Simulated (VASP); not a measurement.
# CoSn2 (I4/mcm) in VASP: reference runs

How does CoSn2 come out in PBE? The cell is run as given.

All numbers are computed with VASP 6.6.1; they aren't measurements. Logs are shortened: lines on timing, memory, paths and dates and some standing lists are left out, and cuts for length are marked.

**1. The crystal as given**

The structure is tetragonal, space group I4/mcm (No. 140). Conventional cell: a = 6.365 Å, b = 6.365 Å, c = 5.457 Å, α = 90.00°, β = 90.00°, γ = 90.00°. Around Sn (site symmetry m2m) lie 4 Co at 2.76 Å and 1 Sn at 2.84 Å. Co (site symmetry 422) has 2 Co at 2.73 Å and 8 Sn at 2.76 Å as nearest neighbours.

**2. Single point, PBE, collinear spin, ferromagnetic start**

File INCAR:

```
SYSTEM = CoSn2
ALGO = Normal ; EDIFF = 1E-7
ENCUT = 520 ; GGA = PE
ISIF = 2 ; ISMEAR = -1
ISPIN = 2 ; LASPH = .True.
LCHARG = .False. ; LMAXMIX = 4
LORBIT = 11 ; LREAL = .False.
LWAVE = .False. ; MAGMOM = 0 0 0 0 2 2
NBANDS = 50 ; NELM = 120
PREC = Accurate ; SIGMA = 0.05
```

File KPOINTS:

```
k-points
0
Gamma
  7 7 7
  0 0 0
```

File POSCAR:

```
CoSn2
1.0
   -3.1825000000      3.1825000000      2.7285000000
    3.1825000000     -3.1825000000      2.7285000000
    3.1825000000      3.1825000000     -2.7285000000
Sn Co
4 2
Direct
    0.8420000000      0.6580000000      0.5000000000
    0.3420000000      0.8420000000      0.1840000000
    0.1580000000      0.3420000000      0.5000000000
    0.6580000000      0.1580000000      0.8160000000
    0.7500000000      0.7500000000      0.0000000000
    0.2500000000      0.2500000000      0.0000000000
```

Potentials or basis: VASP PAW PBE potentials, release 64 (Sn_d, Co).

Started as:

```console
$ cat potpaw_PBE.64/Sn_d/POTCAR potpaw_PBE.64/Co/POTCAR > POTCAR
$ mpirun -np 1 vasp_std > vasp.out
```

OUTCAR:

```text
SYSTEM = CoSn2
   EDIFF = 1E-7
   ENCUT = 520
   GGA = PE
   ISIF = 2
   ISMEAR = -1
   ISPIN = 2
   LASPH = .True.
   LORBIT = 11
   LREAL = .False.
   NELM = 120
   PREC = Accurate

 ion  position               nearest neighbor table
   1  0.842  0.658  0.500-   6 2.76   5 2.76   5 2.76   6 2.76   3 2.84   3 3.19   3 3.19   2 3.39
                             4 3.39   4 3.39   2 3.39   2 3.39   4 3.39   2 3.39   4 3.39
   2  0.342  0.842  0.184-   5 2.76   6 2.76   6 2.76   5 2.76   4 2.84   4 3.19   4 3.19   3 3.39
                             1 3.39   1 3.39   3 3.39   3 3.39   1 3.39   1 3.39   3 3.39
   3  0.158  0.342  0.500-   5 2.76   6 2.76   6 2.76   5 2.76   1 2.84   1 3.19   1 3.19   2 3.39
                             4 3.39   4 3.39   2 3.39   4 3.39   2 3.39   4 3.39   2 3.39
   4  0.658  0.158  0.816-   6 2.76   5 2.76   5 2.76   6 2.76   2 2.84   2 3.19   2 3.19   3 3.39
                             1 3.39   1 3.39   3 3.39   1 3.39   3 3.39   1 3.39   3 3.39
   5  0.750  0.750  0.000-   6 2.73   6 2.73   1 2.76   2 2.76   4 2.76   2 2.76   1 2.76   4 2.76
                             3 2.76   3 2.76
   6  0.250  0.250  0.000-   5 2.73   5 2.73   2 2.76   3 2.76   4 2.76   1 2.76   3 2.76   1 2.76
                             4 2.76   2 2.76

  LATTYP: Found a body centered tetragonal cell.
 ALAT       =     6.3650000000
 C/A-ratio  =     0.8573448547

  Lattice vectors:

 A1 = (  -3.1825000000,   3.1825000000,   2.7285000000)
 A2 = (   3.1825000000,  -3.1825000000,   2.7285000000)
 A3 = (   3.1825000000,   3.1825000000,  -2.7285000000)

Analysis of symmetry for initial positions (statically):
=====================================================================
 Subroutine PRICEL returns:
 Original cell was already a primitive cell.

 Routine SETGRP: Setting up the symmetry group for a
 body centered tetragonal supercell.

 Subroutine GETGRP returns: Found 16 space group operations
 (whereof  8 operations were pure point group operations)
 out of a pool of 16 trial point group operations.

The static configuration has the point symmetry C_4h.
 The point group associated with its full space group is D_4h.

Analysis of symmetry for dynamics (positions and initial velocities):
=====================================================================
 Subroutine PRICEL returns:
 Original cell was already a primitive cell.

 Routine SETGRP: Setting up the symmetry group for a
 body centered tetragonal supercell.

 Subroutine GETGRP returns: Found 16 space group operations
 (whereof  8 operations were pure point group operations)
 out of a pool of 16 trial point group operations.

The dynamic configuration has the point symmetry C_4h.
 The point group associated with its full space group is D_4h.

Analysis of structural, dynamic, and magnetic symmetry:
=====================================================================
 Subroutine PRICEL returns:
 Original cell was already a primitive cell.

 Routine SETGRP: Setting up the symmetry group for a
 body centered tetragonal supercell.

 Subroutine GETGRP returns: Found 16 space group operations
 (whereof  8 operations were pure point group operations)
 out of a pool of 16 trial point group operations.

The overall configuration has the point symmetry C_4h.
 The point group associated with its full space group is D_4h.

 Subroutine INISYM returns: Found 16 space group operations
 (whereof  8 operations are pure point group operations),
 and found     1 'primitive' translations

----------------------------------------------------------------------------------------

                                     Primitive cell

  volume of cell :     110.5403

  direct lattice vectors                    reciprocal lattice vectors
    -3.182500000  3.182500000  2.728500000     0.000000000  0.157109191  0.183250870
     3.182500000 -3.182500000  2.728500000     0.157109191  0.000000000  0.183250870
     3.182500000  3.182500000 -2.728500000     0.157109191  0.157109191  0.000000000

  length of vectors
     5.263204798  5.263204798  5.263204798     0.241379741  0.241379741  0.222185949

  position of ions in fractional coordinates (direct lattice)
     0.842000000  0.658000000  0.500000000
     0.342000000  0.842000000  0.184000000
     0.158000000  0.342000000  0.500000000
     0.658000000  0.158000000  0.816000000
     0.750000000  0.750000000  0.000000000
     0.250000000  0.250000000  0.000000000

  ion indices of the primitive-cell ions
   primitive index   ion index
                 1           1
                 2           2
[... 63 lines left out ...]
   ions per type =               4   2
   NGX,Y,Z   is equivalent  to a cutoff of  12.63, 12.63, 12.63 a.u.
   NGXF,Y,Z  is equivalent  to a cutoff of  25.27, 25.27, 25.27 a.u.
 SYSTEM =  CoSn2
   PREC   = accura    normal or accurate (medium, high low for compatibility)
   ISTART =      0    job   : 0-new  1-cont  2-samecut
   ICHARG =      2    charge: 1-file 2-atom 10-const
   ISPIN  =      2    spin polarized calculation?
   LNONCOLLINEAR =      F non collinear calculations
   LSORBIT =      F    spin-orbit coupling
   LASPH  =      T    aspherical Exc in radial PAW
   ENCUT  =  520.0 eV  38.22 Ry    6.18 a.u.   9.79  9.79  9.79*2*pi/ulx,y,z
   NELM   =    120;   NELMIN=  2; NELMDL= -5     # of ELM steps
   EDIFF  = 0.1E-06   stopping-criterion for ELM
   LREAL  =      F    real-space projection
   EDIFFG = 0.1E-05   stopping-criterion for IOM
   NSW    =      0    number of steps for IOM
   IBRION =     -1    ionic relax: 0-MD 1-quasi-New 2-CG
   NFREE  =      0    steps in history (QN), initial steepest desc. (CG)
   ISIF   =      2    stress and relaxation
   ISYM   =      2    0-nonsym 1-usesym 2-fastsym
   POTIM  = 0.5000    time-step for ionic-motion
   TEBEG  =    0.0;   TEEND  =   0.0 temperature during run
   PSTRESS=    0.0 pullay stress
   NELECT =      74.0000    total number of electrons
   NUPDOWN=      -1.0000    fix difference up-down
   EMIN   =  10.00;   EMAX   =-10.00  energy-range for DOS
   EFERMI =   0.00;   METHOD = LEGACY
   ISMEAR =    -1;   SIGMA  =   0.05  broadening in eV -4-tet -1-fermi 0-gaus
   EFERMI_NEDOS =   21; number of points for ismear=-14 and -15
   IALGO  =     38    algorithm
   IMIX   =      4    mixing-type and parameters
     AMIX     =   0.40;   BMIX     =  1.00
     AMIX_MAG =   1.60;   BMIX_MAG =  1.00
  volume/ion in A,a.u.               =      18.42       124.33
  Fermi-wavevector in a.u.,A,eV,Ry     =   1.432117  2.706309 27.904990  2.050959
  Thomas-Fermi vector in A             =   2.551779
   LORBIT       =     11    0 simple, 1 ext, 2 COOP (PROOUT), +10 PAW based schemes
   GGA     = PE    functional components
   LHFCALC =     F    Hartree Fock is set to
   AEXX    =    0.0000 exact exchange contribution
   IVDW    =     0    specifies the selected vdW correction
   LEPSILON=     F    determine dielectric tensor
   LRPA    =     F    only Hartree local field effects (RPA)
 spin polarized calculation
  energy-cutoff  :      520.00
  volume of cell :      110.54
 maximum number of plane-waves:      3023
   NGX = 19   NGY = 19   NGZ = 19

 number of electron      74.0000012 magnetization      -0.0000376

 number of electron      74.0000012 magnetization       0.0000428

 Free energy of the ion-electron system (eV)
  ---------------------------------------------------
  ext. energy  EPLUGINS =         0.00000000
  ---------------------------------------------------
  free energy    TOTEN  =       -29.66007534 eV

  energy without entropy =      -29.63673528  energy(sigma->0) =      -29.64840531

 E-fermi :  10.4802     XC(G=0): -11.7640

 val. band max:       10.4740479653   @ k =  -0.2857  -0.2857   0.1429
 cond. band min:      10.4877254399   @ k =  -0.1429   0.4286   0.1429
 fundamental gap:      0.0136774746
 Fermi energy:        10.4802321249

 spin component 1

 k-point     1 :       0.0000    0.0000    0.0000
  band No.  band energies     occupation
      1     -11.1561      1.00000
      2     -11.1261      1.00000
      3     -11.0895      1.00000
      4     -11.0626      1.00000
      5     -11.0626      1.00000
      6     -11.0618      1.00000
[... 1237 lines left out ...]
     48      16.6642      0.00000
     49      18.1411      0.00000

 [... further k-points ...]

 spin component 2

 k-point     1 :       0.0000    0.0000    0.0000
  band No.  band energies     occupation
      1     -11.1561      1.00000
      2     -11.1261      1.00000
      3     -11.0895      1.00000
      4     -11.0626      1.00000
      5     -11.0626      1.00000
      6     -11.0618      1.00000
[... 1237 lines left out ...]
     48      16.6642      0.00000
     49      18.1411      0.00000

 [... further k-points ...]

 [bands above 49 left out]

------------------------ aborting loop because EDIFF is reached ----------------------------------------

  FORCE on cell =-STRESS in cart. coord.  units (eV):
  Direction    XX          YY          ZZ          XY          YZ          ZX
  --------------------------------------------------------------------------------------
  -------------------------------------------------------------------------------------
  Total        0.7659722      0.7659722      0.4664602      0.0000000     -0.0000000      0.0000000
  in kB       11.1020402     11.1020402      6.7608979      0.0000000     -0.0000000      0.0000000
  external PRESSURE =       9.6549927 kB  Pullay stress =       0.0000000 kB

 VOLUME and BASIS-vectors are now :
 -----------------------------------------------------------------------------
  energy-cutoff  :      520.00
  volume of cell :      110.54
      direct lattice vectors                 reciprocal lattice vectors
    -3.182500000  3.182500000  2.728500000     0.000000000  0.157109191  0.183250870
     3.182500000 -3.182500000  2.728500000     0.157109191  0.000000000  0.183250870
     3.182500000  3.182500000 -2.728500000     0.157109191  0.157109191  0.000000000

 POSITION                                       TOTAL-FORCE (eV/Angst)
 -----------------------------------------------------------------------------------
      1.00567      2.17683      2.72850         0.593599     -0.593599      0.000000
      2.17683     -1.00567      2.72850        -0.593599     -0.593599      0.000000
      2.17683      1.00567      0.00000        -0.593599      0.593599      0.000000
      1.00567      4.18817      0.00000         0.593599      0.593599     -0.000000
      0.00000      0.00000      4.09275         0.000000     -0.000000      0.000000
      0.00000      0.00000      1.36425        -0.000000     -0.000000      0.000000
 -----------------------------------------------------------------------------------
    total drift:                                0.000000      0.000000     -0.000000

  FREE ENERGIE OF THE ION-ELECTRON SYSTEM (eV)
  ---------------------------------------------------
  free  energy   TOTEN  =       -29.6600753363 eV

  energy  without entropy=      -29.6367352826  energy(sigma->0) =      -29.64840531

 total charge

# of ion       s       p       d       tot
------------------------------------------
    1        1.173   1.112  10.033  12.318
    2        1.173   1.112  10.033  12.318
    3        1.173   1.112  10.033  12.318
    4        1.173   1.112  10.033  12.318
    5        0.363   0.375   7.445   8.183
    6        0.363   0.375   7.445   8.183
--------------------------------------------------
tot          5.421   5.201  55.019  65.640

 magnetization (x)

# of ion       s       p       d       tot
------------------------------------------
    1        0.000  -0.000  -0.000  -0.000
    2        0.000  -0.000  -0.000  -0.000
    3        0.000  -0.000  -0.000  -0.000
    4        0.000  -0.000  -0.000  -0.000
    5       -0.000   0.000   0.000   0.000
    6       -0.000   0.000   0.000   0.000
--------------------------------------------------
tot          0.000  -0.000   0.000   0.000
```

Wall time 6.9 min (1 thread of Intel Xeon Platinum 8488C (Sapphire Rapids), shared host); peak memory 0.5 GiB.

Results:

```yaml
Free_energy: -29.6601 eV
Pressure: 1.0 GPa
Largest_force: 0.839 eV/Å
Band_gap_on_the_k_mesh: none (metal or under the smearing width)
Net_moment: 0.00 μB per cell
Valence_electrons_inside_the_program's_atomic_spheres: Sn 12.32; Co 8.18
```

Forces in eV/Å, atoms in the order of the input:
```
Sn   0.594 -0.594  0.000
Sn  -0.594 -0.594  0.000
Sn  -0.594  0.594  0.000
Sn   0.594  0.594  0.000
Co   0.000  0.000  0.000
Co   0.000  0.000  0.000
```

Caveat: the starting moments collapsed, and a magnetic state may lie lower.
